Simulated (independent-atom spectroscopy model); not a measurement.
Peak areas are calculated for a homogeneous solid (computed cross sections, dipole angular factors, TPP-2M paths, tabulated binding energies of the elements, no chemical shifts). The TPP-2M gap parameter is set to 0, which shortens the paths if the solid is an insulator. Listed are full shells bound by more than 14 eV, with kinetic energy above 150 eV and area above 1 % of the strongest (a doublet is listed only if both partners pass the cuts on binding and kinetic energy, and then whole if its stronger partner passes 1 %); Auger lines and the 2s levels of N, O and F are left out, and shallow levels are bands in real solids. Conditions: photon energy 1486.7 eV, 90° between source and analyser; density 6.91 g/cm³.

Question: Which composition gives this spectrum?

```csv
binding energy (eV),relative intensity
22.0,5.9
32.0,2.1
41.7,6.1
127.7,38.6
133.0,26.7
141.2,9.4
146.2,4.9
204.7,4.9
257.0,24.8
284.0,11.4
360.0,9.7
532.0,4.2
1127.5,100.0
1158.6,64.2
```

In this model the signal per atom, relative to the largest, is 1.00 for the peak at 1127.5, 0.189 for the peak at 141.2, 0.170 for the peak at 532.0.

A. Eu₂As₃O₂
B. Eu₂As₂O
C. Eu₄As₂O
D. EuAsO₄

Answer: C. Assignments: 22.0 Eu 5p, 32.0 Eu 5s, 41.7 As 3d, 127.7 Eu 4d5/2, 133.0 Eu 4d3/2, 141.2 As 3p3/2, 146.2 As 3p1/2, 204.7 As 3s, 257.0 Eu 4p3/2, 284.0 Eu 4p1/2, 360.0 Eu 4s, 532.0 O 1s, 1127.5 Eu 3d5/2, 1158.6 Eu 3d3/2. Intensity over signal per atom gives Eu 100.0/1.00 ≈ 100, As 9.4/0.189 ≈ 50, O 4.2/0.170 ≈ 25, in the ratio 4 : 2 : 1.
